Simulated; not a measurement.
Compressing HfGeS: a fit and a missing row

HfGeS, P4/nmm, a = 3.585 Å, c = 7.899 Å. The structure is a COD entry; whether it is the stable form wasn't checked. The program: PBEsol, PAW, 420 eV, Γ-centred 10×10×6 mesh on 6 atoms, Gaussian smearing 0.10 eV; no spin polarisation. Shape and atoms are relaxed at each volume; pressure is positive in compression.

```tsv
V (Å³/atom)	P (GPa)
14.888	?
15.395	15.82
15.903	9.67
16.410	4.44
16.918	0.00
17.425	-3.77
17.933	-6.99
18.610	-10.53
```

**Question.** Take V0 = 16.918 Å³/atom, fit the third-order Birch–Murnaghan form to the other rows, and predict the missing pressure.

**Answer.** With the Eulerian strain f = ½[(V0/V)^(2/3) − 1] and y = P/[3f(1 + 2f)^(5/2)], the form is the line y = B0 + 1.5 B0 (B0′ − 4) f. Rows (f, y): 0.03245, 138.9; 0.02105, 138.1; 0.01027, 137.0; -0.00975, 135.4; -0.01905, 134.8; -0.03079, 133.6. Means f = 0.0006967, y = 136.30; Σ(Δf)² = 0.003005, ΣΔfΔy = 0.2499; the slope is their ratio. y = 136.2 + 83.18 f GPa, so B0 = 136.2 GPa and B0′ = 4 + 2 × (83.18)/(3 × 136.2) = 4.41. At V = 14.888, f = 0.04448, y = 139.90 and P = 23.10 GPa. The run gave 23.04 GPa, so the fit is 0.06 GPa too high, a small miss on the scale of the series.

Spin–orbit coupling is left out, which can shift energies with elements as heavy as these.

Wall time of the runs with 6 atoms in the input, where recorded: PBEsol fixed-volume relaxation (7 runs), 87 s to 2 min each on one thread of Arm Neoverse V2; PBEsol cell relaxation, 4.5 min on one thread of Arm Neoverse V1. This isn't a like-for-like benchmark. The hosts were shared, so the times are rough. The program was a development build.
